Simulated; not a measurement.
A sublattice moved along a line in TaRu

Method: DFT PBEsol, scalar-relativistic, plane waves, PAW. The runs took a 420 eV cutoff, a Γ-centred 16×16×16 mesh and Gaussian smearing (0.15 eV). Spin–orbit coupling is left out, which can shift energies with elements as heavy as these. No spin polarisation. Energies are free energies at this smearing, counted from the undisturbed cell; pressure is positive in compression.

The undisturbed cell (as given, not relaxed at this level; it stands at -11.0 GPa, and it needn't be the usual structure):

```
Ta Ru
1.0
     3.18700    0.00000    0.00000
     0.00000    3.18700    0.00000
     0.00000    0.00000    3.18700
Ta Ru
1 1
Direct
  0.50000 0.50000 0.50000
  0.00000 0.00000 0.00000
```

Every Ru atom is moved by x along the Cartesian unit vector (-0.577, -0.577, -0.577); the cell and all other atoms stay fixed. The cell is metallic on the mesh throughout. At -11 GPa the given cell is far from its own equilibrium, so these figures belong to a strongly strained crystal.

```
  x (Å)  ΔE (meV/cell) force along x on the moved atoms (eV/Å) pressure (GPa)
-0.5000              ?                                     4.16               ?
-0.2500          131.5                                     1.23            -6.6
 0.0000            0.0                                     0.00           -11.0
 0.3750          354.6                                    -2.42            -0.3
```

Task: Give the withheld values.

Result: ΔE (meV/cell) at x (Å) = -0.5000: 759.6; pressure (GPa) at x (Å) = -0.5000: 9.7.

Timing: 4 of the runs behind this (PBEsol single point; inputs of 2 atoms) took 6.8 to 19 s of wall time each, on one thread of Arm Neoverse V1 (where recorded). Some hosts were shared, and the program was a development build.
